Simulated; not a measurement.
Zn3P2 (Pn-3m) under several functionals

Plane-wave DFT with scalar-relativistic PAW potentials. The same structure was relaxed (cell and atoms, symmetry kept) in separate runs at each level. No spin polarisation.

| level | cutoff (eV) | k mesh | V (Å³/atom) | a (Å) | B0 (GPa) |
| --- | --- | --- | --- | --- | --- |
| PBEsol | 420 | 6×6×6 | 17.724 | 5.617 | 81 |
| PBE+D3(BJ) | 420 | 6×6×6 | 17.785 | 5.624 | – |
| r2SCAN | 500 | 6×6×6 | 18.003 | 5.647 | 81 |

**Question.** Where does PBE (420 eV, k mesh 6×6×6) fall?

**Answer.** V (Å³/atom) 18.611, a (Å) 5.709, B0 (GPa) 70. Its volume is the largest of the set. The usual order of volumes, PBEsol < PBE, holds here (17.724, 18.611 Å³/atom). As a rule PBEsol, built on the gradient expansion of slowly varying densities, lies between LDA and PBE; PBE's stronger gradient term for exchange weakens bonds. Adding D3 to PBE changes the volume by -4.4 %; the term is attractive, so it pulls cells in. In metals the pairwise form ignores screening by the conduction electrons, so it can pull in too far. r2SCAN lies 3.3 % under PBE in volume. B0 goes from 81.0 to 70.2 GPa as the volume grows by 5.0 %; on one curve with B' = 4.7 the volume alone, B ∝ V^(−B'), would give 64.4 GPa, and the rest of the difference is the functional's own stiffness.

Run times: 26 of the runs behind this (inputs of 10 atoms) needed 2.8 to 58 s of wall time each (median 8.9 s), on 2 threads of various AMD EPYC and Arm Neoverse processors. Of these: PBEsol single point (7 runs), 2.8 to 8.5 s each; r2SCAN cell relaxation, 58 s. Each time covers all that its run computed. The hosts were shared, and the program was a development build.
